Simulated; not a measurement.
A plane-wave DFT run (scalar-relativistic PAW potentials unless the input names others): input and command.

```yaml
crystal:
  lattice:
    - [4.1655570712, 0.0, 0.0]
    - [0.0, 2.9691461873, 3.0556146251]
    - [0.0, -2.9691461873, 3.0556146251]
  atoms:
    - { symbol: Zr, position: [0.5, 0.5070941198, 0.5070941198] }
    - { symbol: Pb, position: [0.0, -0.0576516657, -0.0576516657] }
    - { symbol: O, position: [0.5, 0.5635530541, 0.034131209] }
    - { symbol: O, position: [0.5, 0.034131209, 0.5635530541] }
    - { symbol: O, position: [0.0, 0.5598732828, 0.5598732828] }
basis:
  ecutwfc: 500
kpoints:
  mp_grid: { grid: [3, 3, 3] }
hamiltonian:
  xc: r2scan
scf:
  occupations: { method: gaussian, width: 0.02 }
output:
  forces: true
  eigenvalues: true
  stress: true
```

```bash
dft run input.yaml --threads 2 --pin off --max-ram 5120MiB --backend cpu --events-out ev --progress --plain --runs-dir out
```

Abridged log:
```
Pseudopotentials: kind: paw
Pseudopotential: Zr, paw, valence charge 12, recommended cutoff 500 eV (meta_gga)
Pseudopotential: Pb, paw, valence charge 14, recommended cutoff 500 eV (meta_gga)
Pseudopotential: O, paw, valence charge 6, recommended cutoff 500 eV (meta_gga)
Functional definition: r2SCAN
Crystal: 5 atoms, lattice volume = 75.585 Å³
Basis set: ecut = 500 eV, 1919 PW (Γ), exchange–correlation on 128×128×128 points (64 copies of the dense FFT grid, shifted against one another)
Bands: 27, of which v1, the nominal top of the filled ones, is band 22 counted from 1 (21 counted from 0)
Symmetry: 4 space group operations
Space group: Amm2 (ITA 38), of the structure as read, at distance tolerance 4.2e-5 Å
k-points: 8 of 27 (time reversal used)
Initial density: superposition of atomic densities (neutral atoms: chi_scale 0, normalization atom), corrected by the library's trained network
Initial wavefunctions: pseudopotential atomic-orbital guess
Functional: x = r2scan, c = r2scan; τ floored in thin density (d = 2e-4 eV/Å³)
SCF iter   1: F=—  HF=-17827.269967 eV  |F-HF|=—  |Δ(HF+E_count)|=         —  Δρ=1.11e-2  dr2=1.11e-1  dr2_τ=2.05e-1  ethr=1.77e-3  ⟨swp⟩=6.6  Hψ=984  notcnv=0
SCF iter   2: F=—  HF=-17827.326367 eV  |F-HF|=—  |Δ(HF+E_count)|=   5.64e-2  Δρ=5.54e-3  dr2=1.01e-2  dr2_τ=4.22e-3  ethr=2.52e-4  ⟨swp⟩=2.1  Hψ=451  notcnv=0  defer=8
SCF iter   3: F=—  HF=-17827.325616 eV  |F-HF|=—  |Δ(HF+E_count)|=   7.50e-4  Δρ=2.15e-3  dr2=2.35e-3  dr2_τ=2.68e-4  ethr=2.29e-5  ⟨swp⟩=2.2  Hψ=418  notcnv=0
automatic band count: iteration 3 solves 26 bands in place of 27: the levels show a gap, and the empty bands left out lie too high to hold charge; the band table lists the bands solved (type scf.n_extra_bands for more)
SCF iter   4: F=—  HF=-17827.325507 eV  |F-HF|=—  |Δ(HF+E_count)|=   1.10e-4  Δρ=6.17e-4  dr2=1.78e-4  dr2_τ=3.40e-5  ethr=5.34e-6  ⟨swp⟩=3.1  Hψ=416  notcnv=0
SCF iter   5: F=—  HF=-17827.325524 eV  |F-HF|=—  |Δ(HF+E_count)|=   1.77e-5  Δρ=2.62e-4  dr2=4.08e-5  dr2_τ=7.97e-6  ethr=4.05e-7  ⟨swp⟩=2.0  Hψ=352  notcnv=0
SCF iter   6: F=—  HF=-17827.325521 eV  |F-HF|=—  |Δ(HF+E_count)|=   3.12e-6  Δρ=6.12e-5  dr2=2.32e-6  dr2_τ=2.57e-7  ethr=9.28e-8  ⟨swp⟩=2.0  Hψ=346  notcnv=0
SCF iter   7: F=—  HF=-17827.325522 eV  |F-HF|=—  |Δ(HF+E_count)|=   7.88e-7  Δρ=2.62e-5  dr2=5.68e-7  dr2_τ=3.62e-8  ethr=5.28e-9  ⟨swp⟩=2.0  Hψ=352  notcnv=0
SCF iter   8: F=-17827.325522 eV  HF=-17827.325522 eV  |F-HF|=3.14e-8  |Δ(HF+E_count)|=   5.31e-8  Δρ=7.75e-6  dr2=5.21e-8  dr2_τ=1.15e-9  ethr=2.27e-10  ⟨swp⟩=3.6  Hψ=862  notcnv=0
SCF 1 converged in 8 iterations: F = -17827.325522 eV  dr2 = 5.21e-8
SCF converged after 8 iterations
Free energy (F): -17827.325522 eV
Harris-Foulkes:  -17827.325522 eV  (|F-HF|=3.14e-8)
Internal energy: -17827.325522 eV  (E = F + TS)
E sigma→0 (E₀):  -17827.325522 eV
Fermi energy:    10.413676 eV
--- Forces (eV/Å), atoms counted from 1 ---
  atom   1  Zr     0.00000000     0.00000000    -0.14714351
  atom   2  Pb     0.00000000     0.00000000     0.00112285
  atom   3  O      0.00000000     0.02611309     0.04848028
  atom   4  O      0.00000000    -0.02611309     0.04848028
  atom   5  O      0.00000000     0.00000000     0.04909748
--- Stress (GPa, compression-positive) ---
       -3.843695       0.000000       0.000000
        0.000000      -3.553383       0.000000
        0.000000       0.000000      -3.516663
  P = ⅓ Tr σ = -3.6379 GPa (-36.379 kbar)
```

Apart from outputs, empty bands and the relaxation, which only the reference makes, the input differs from a reference run on usual settings in kpoints.mp_grid.grid: [6, 6, 6] → [3, 3, 3]. The reference, at the same geometry, ended its own course with pressure -3.57 GPa, largest force 0.007 eV/Å, gap on the mesh 3.13 eV. This run converged in 8 SCF iterations with an energy at zero smearing 0.82 meV/atom above the reference's, pressure -3.64 GPa, largest force 0.147 eV/Å, gap on the mesh 4.26 eV. Its k mesh is looser than usual, and the result moved.

It took 3.3 s on 2 threads of Arm Neoverse V1, on a shared host, peak memory 0.43 GiB.